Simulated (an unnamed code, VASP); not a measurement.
## GaAs: VASP beside the unnamed code

```xyz
4
Lattice="4.0492 0.0000 0.0000 -2.0246 3.5067 0.0000 0.0000 0.0000 6.6730" Properties=species:S:1:pos:R:3 pbc="T T T"
Ga    0.0000    2.3378    6.6724
Ga    2.0246    1.1689    3.3359
As    0.0000    2.3378    2.4963
As    2.0246    1.1689    5.8328
```

Measurements of this composition are mostly on another form, of space group No. 216.

Alike in both runs: functional PBE; k mesh 12 × 12 × 6; occupations gaussian, width 0.02 eV; no spin polarisation.

The unnamed code relaxed the structure, and its values are those at the end. VASP's run is a single point on that final structure, the one shown.

```csv
,VASP,unnamed code
version,VASP 6.6.1,unnamed code
potentials or method,"VASP PAW PBE potentials, release 64 (Ga_d, As)","scalar-relativistic, plane waves, PAW"
plane-wave cutoff (eV),520,420
valence electrons in the cell,36,56
```

VASP gave:

* gap on the k mesh at the Fermi level (eV): 0.18
* least direct gap on the mesh (eV): 0.18
* pressure (GPa): 0.2

**Question.** Estimate the unnamed code's values.

**Answer.** gap on the k mesh at the Fermi level (eV): 0.18; least direct gap on the mesh (eV): 0.18; pressure (GPa): 0.0.

The two sets of potentials don't hold the same shells in valence.

Cost of the runs:

- unnamed code: 100 s of wall time on 1 thread of an Arm Neoverse V1, started by `dft run input.yaml --threads 1 --pin off --max-ram 2560MiB --backend cpu --events-out ev --progress --plain --runs-dir out`.

Each run was timed once on a host shared with other jobs, which can slow it. The unnamed code's time covers its whole relaxation, of 4 steps. The unnamed code was a development build. These times show the scale of the cost.
